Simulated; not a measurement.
# NbIO2: field gradients at two levels of theory

Cell: a computed structure from the Materials Project (it need not be an observed phase), taken as it stands.

Space group Pnma (No. 62); a = 21.4195, b = 3.8007, c = 3.9668 Å.

```
site  Wyckoff  site symmetry       x       y       z
  Nb       4c            .m.  0.9344  0.2500  0.5468
   I       4c            .m.  0.6720  0.2500  0.9972
  O9       4c            .m.  0.4282  0.2500  0.4967
 O12       4c            .m.  0.4685  0.7500  0.0067
```

One atom of each set is listed.

First run. Method: Kohn–Sham DFT, PBE, plane waves and PAW, scalar-relativistic, 420 eV cutoff, Γ-centred 1×6×5 k-points, Fermi–Dirac smearing 0.02 eV.

```json
{"site": "Nb", "V_zz (10²¹ V/m²)": "-12.88", "η": "0.89"}
{"site": "I", "V_zz (10²¹ V/m²)": "-39.5", "η": "0.10"}
{"site": "O9", "V_zz (10²¹ V/m²)": "1.24", "η": "0.41"}
{"site": "O12", "V_zz (10²¹ V/m²)": "-4.37", "η": "0.37"}
```

Second run. The same atoms and settings, except that the functional is r2SCAN and the cutoff is 500 eV.

(1) What does the second run give?

## Answers

(1) 

```tsv
site	V_zz	η	change of V_zz
Nb	-12.90	0.92	-0.02
I	-39.2	0.11	+0.26
O9	1.18	0.20	-0.06
O12	-4.42	0.40	-0.05
```

The largest change of V_zz is on I, from -39.5 to -39.2. In per cent, |V_zz| changes by 0 on Nb, -1 on I, -5 to +1 on O (all sites that start above 0.5). Where |V_zz| stays above 0.1, η moves most on O9, from 0.41 to 0.20.

Without spin–orbit coupling the gradients at and beside I can be off by some per cent, at some sites by more.
For the first run: The largest force is 0.5 eV/Å, so the atoms aren't at the calculated equilibrium and relaxing them would move these values.
For the second run: At this cell the principal stresses reach 5 GPa in size with r2SCAN, which can matter for small gradients. The largest force is 0.7 eV/Å, so the atoms aren't at the calculated equilibrium and relaxing them would move these values. With these PAW files V_zz is typically within 2 to 3 % of all-electron values, but misses above 10 % occur on I.

Run times: of two timed runs behind this (inputs of 16 atoms), the shorter took 49 s of wall time and the longer 94 s, on one thread of Arm Neoverse V1. Launch command: `dft run input.yaml --threads 1 --pin off --max-ram 2560MiB --backend cpu --events-out ev --progress --plain --runs-dir out`. The hosts were shared, so the times are rough. The program was a development build.
